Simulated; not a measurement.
Input for the program (plane-wave DFT), LiAlO2:

```yaml
crystal:
  lattice:
    - [1.3966158926, 0.8063365616, 4.7056699068]
    - [-1.3966158926, 0.8063365616, 4.7056699068]
    - [0.0, -1.6126731231, 4.7056699068]
  atoms:
    - { symbol: Li, position: [0.0, 0.0, 0.0] }
    - { symbol: Al, position: [0.5, 0.5, 0.5] }
    - { symbol: O, position: [0.23860672, 0.23860672, 0.23860672] }
    - { symbol: O, position: [0.76139328, 0.76139328, 0.76139328] }
basis:
  ecutwfc: 440
  precision: f64
kpoints:
  mp_grid: { kspacing: 0.69 }
hamiltonian:
  xc: pbe
scf:
  occupations: { method: gaussian, width: 0.1 }
  lower_state_search: "off"
  mixing: { algorithm: broyden, ndim: 4, preconditioner: kerker_dos }
  initial_density: { chi_scale: 0, normalization: atom }
  max_iter: 53
output:
  forces: false
  stress: true
  eigenvalues: true
```

Command:

```bash
dft run input.yaml --threads 1 --pin off --max-ram 1331MiB --backend cpu --events-out ev --progress --plain --runs-dir out
```

From the log (HF is the Harris–Foulkes energy, dr2 the density residual in eV):

```text
basis.fft_grid_basis auto: the FFT boxes are laid along the combinations [[1, 0, -1], [0, 1, -1], [0, 0, 1]] of the cell's own vectors, 2.793, 2.793 and 4.974 Å long. The dense box has 20×20×36 points. Along the cell's own vectors, as sized, it would have 36×36×36, 3.24 times as many. Of the 12 symmetry operations that the crystal satisfies within crystal.symmetry.tolerance (time reversal apart …
Pseudopotential: Li, paw, valence charge 3, recommended cutoff 420 eV (normal)
Pseudopotential: Al, paw, valence charge 3, recommended cutoff 420 eV (normal)
Pseudopotential: O, paw, valence charge 6, recommended cutoff 420 eV (normal)
Crystal: 4 atoms, lattice volume = 31.796 Å³
Basis set: ecut = 440 eV, 671 PW (Γ), FFT grids on a1−a3, a2−a3, a3
Bands: 13, of which v1, the nominal top of the filled ones, is band 9 counted from 1 (8 counted from 0)
Symmetry: 12 space group operations
Space group: R-3m (ITA 166), of the structure as read, at distance tolerance 3.2e-5 Å
k-points: 13 of 64
Initial density: superposition of atomic densities
SCF iter   1: HF=-1885.400080 eV  Δρ=1.63e-1  dr2=8.12e0
SCF iter   2: HF=-1883.226334 eV  Δρ=8.75e-2  dr2=1.10e0  κ⁻¹=1.0e0(r=1)
SCF iter   3: HF=-1882.900540 eV  Δρ=2.17e-2  dr2=6.97e-2  κ⁻¹=4.3e-3(r=2)
SCF iter   4: HF=-1882.896767 eV  Δρ=1.54e-3  dr2=2.24e-4  κ⁻¹=1.0e-5(r=3)
SCF iter   5: HF=-1882.896715 eV  Δρ=5.63e-4  dr2=3.80e-5  κ⁻¹=2.5e-6(r=4)
SCF iter   6: HF=-1882.896759 eV  Δρ=9.64e-5  dr2=7.44e-7  κ⁻¹=8.4e-7(r=4)
SCF iter   7: F=-1882.896759 eV  HF=-1882.896759 eV  Δρ=1.26e-5  dr2=1.90e-8
SCF 1 converged in 7 iterations: F = -1882.896759 eV  dr2 = 1.90e-8
SCF converged after 7 iterations
Stability not checked: this state was not tested for a lower state beside it, because the mixer in use, unlike msr1, does not test its closes by its own steps (another_mixer; see scf.mixing.algorithm and scf.lower_state_search)
Free energy (F): -1882.896759 eV
E sigma→0 (E₀):  -1882.896759 eV
Fermi energy:    9.857186 eV
--- Stress (GPa, compression-positive) ---
        7.367579       0.000000       0.000000
        0.000000       7.367579      -0.000000
        0.000000      -0.000000       6.904411
  P = ⅓ Tr σ = 7.2132 GPa (72.132 kbar)
```

These settings were drawn at random to show what each does; none of the numbers is a converged property of the crystal.

Cost: of two timed runs behind this (PBE single point; inputs of 4 atoms), the shorter took 2 s of wall time and the longer 2.6 s, on one thread (processor not recorded). The program was a development build.
